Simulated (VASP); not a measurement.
Crystal: AlP.

```
CELL_PARAMETERS angstrom
0.00000 2.72550 2.72550
2.72550 0.00000 2.72550
2.72550 2.72550 0.00000
ATOMIC_POSITIONS crystal
P 0.75000 0.75000 0.75000
Al 0.00000 0.00000 0.00000
```

Base run:

- Program: VASP 6.6.1
- Functional: PBE
- Potentials or basis: VASP PAW PBE potentials, release 64 (P_GW, Al_GW)
- Cutoff: 450 eV
- k mesh: 5 × 5 × 5
- Occupations: gaussian, width 0.02 eV
- Spin: no spin polarisation

Its results: band gap on the k mesh 1.81 eV, indirect (least direct gap 3.34 eV); pressure 2.7 GPa.

The run is repeated on the same cell with these changes: k mesh from 5 × 5 × 5 to 4 × 4 × 4; further incar settings from ALGO = Fast; EDIFF = 1e-06 to ALGO = Fast; EDIFF = 1e-06; NBANDS = 11. What comes out?

Band gap on the k mesh 1.55 eV, indirect (least direct gap 3.34 eV); pressure 3.0 GPa.

Caveats: some runs use coarse meshes; an odd mesh through Γ misses points on the zone boundary, where band edges often lie (some runs).

Cost: of two timed runs behind this (PBE single point; inputs of 2 atoms), the shorter needed 3.4 s of wall time and the longer 4.6 s, on one MPI rank of Intel Xeon 6975P-C (Granite Rapids) or Intel Xeon Platinum 8488C (Sapphire Rapids). The hosts were shared, so the times are rough.
